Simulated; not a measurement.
## LaSF: pressure and energy above given cell against volume ratio

Results calculated with an electronic-structure code, not measured. Plane-wave density functional theory, PAW datasets, Gaussian smearing 0.05 eV: equation of state, the given zero-pressure cell scaled in volume with shape and atoms relaxed.

The cell before it is scaled or strained (space group P4/nmm, No. 129):
```
cell vectors (Å)
   4.0764     0.0000     0.0000
   0.0000     4.0764     0.0000
   0.0000     0.0000     7.0152
atoms (fractions of the cell vectors)
La  0.50000  0.00000  0.23010
La  0.00000  0.50000  0.76990
S   0.50000  0.00000  0.65130
S   0.00000  0.50000  0.34870
F   0.00000  0.00000  0.00000
F   0.50000  0.50000  0.00000
```

Settings of every row: functional rPW86-PBE; exact exchange fraction 0; fraction rule fixed; exchange screening 0 Å⁻¹; dispersion rVV10; spin treatment none; moment partition spheres; spin axis none; wave cutoff 420 eV; k mesh 6x6x4.

Atom hubbard u: 0 on all atoms.

Limits: no spin-orbit coupling, which matters for these elements.

```
row  volume ratio  V (Å³/atom)  pressure (GPa)  energy above given cell (meV per atom)
  1          0.96       18.652            4.25                                    9.94
  2          0.98       19.041            2.01                                    2.39
  3             1       19.429               0                                       0
  4          1.02       19.818           -1.81                                    2.25
  5          1.04       20.206               ?                                       ?
```

Question: what pressure and energy above given cell should row 5 give?

Worked fit of pressure. Take u = (V_r/V)^(2/3) − 1 with V_r = 19.235 Å³ an atom, which is twice the finite (Eulerian) strain; such expansions in the strain, on which the Birch-Murnaghan equation of state is built, carry the rest volume and the bulk modulus. The shown rows have u = 0.02073, 0.00678, -0.00667, -0.01971. Least squares give pressure = 0.979 + 149.44 × u + 404 × u² GPa; a straight line predicts inner rows, each left out in turn, worse (root mean square 0.1 against 0.00056 GPa). All shown rows lie on it to the printed digit. The pressure vanishes at u = -0.0067, or V = 19.43 Å³ an atom, and there the bulk modulus with shape and atoms relaxed is B = −V dP/dV = (2/3)(1 + u) dP/du = 95.4 GPa. The withheld row has u = -0.0323, so the fit gives 0.979 + 149.44 × (-0.0323) + 404 × (-0.0323)² = -3.43 GPa.

The calculation gave -3.43 GPa. The fit meets it to the printed digit. This row lies beyond the range of the fit.

Worked fit of energy above given cell. Take u = (V_r/V)^(2/3) − 1 with V_r = 19.235 Å³ an atom, which is twice the finite (Eulerian) strain; such expansions in the strain, on which the Birch-Murnaghan equation of state is built, carry the rest volume and the bulk modulus. The shown rows have u = 0.02073, 0.00678, -0.00667, -0.01971. Least squares give energy above given cell = 0.586 + 176.61 × u + 13245.4 × u² meV per atom; a straight line predicts inner rows, each left out in turn, worse (root mean square 3.4 against 0.0055 meV per atom). All shown rows lie on it to the printed digit. Its lowest point lies at u = -0.0067, or V = 19.43 Å³ an atom, and the curvature there gives the bulk modulus with shape and atoms relaxed, B = (4/9)(1 + u)² E″(u)/V = 95.8 GPa. The withheld row has u = -0.0323, so the fit gives 0.586 + 176.61 × (-0.0323) + 13245.4 × (-0.0323)² = 8.70 meV per atom.

The calculation gave 8.62 meV per atom. The fit lies 0.08 meV per atom (0.8 % of the column's range) above it; its largest miss of a shown row is 0.00 meV per atom. This row lies beyond the range of the fit.

Time and hardware: 5 of the runs behind this (inputs of 6 atoms) took 2.6 to 5.5 s of wall time each (median 4.8 s), on 8 threads of Arm Neoverse V2. Launch command: `dft run input.yaml --threads 8 --pin off --max-ram 12288MiB --backend cpu --events-out ev --progress --plain --runs-dir out`. The hosts were shared, so the times are rough. The program was a development build.
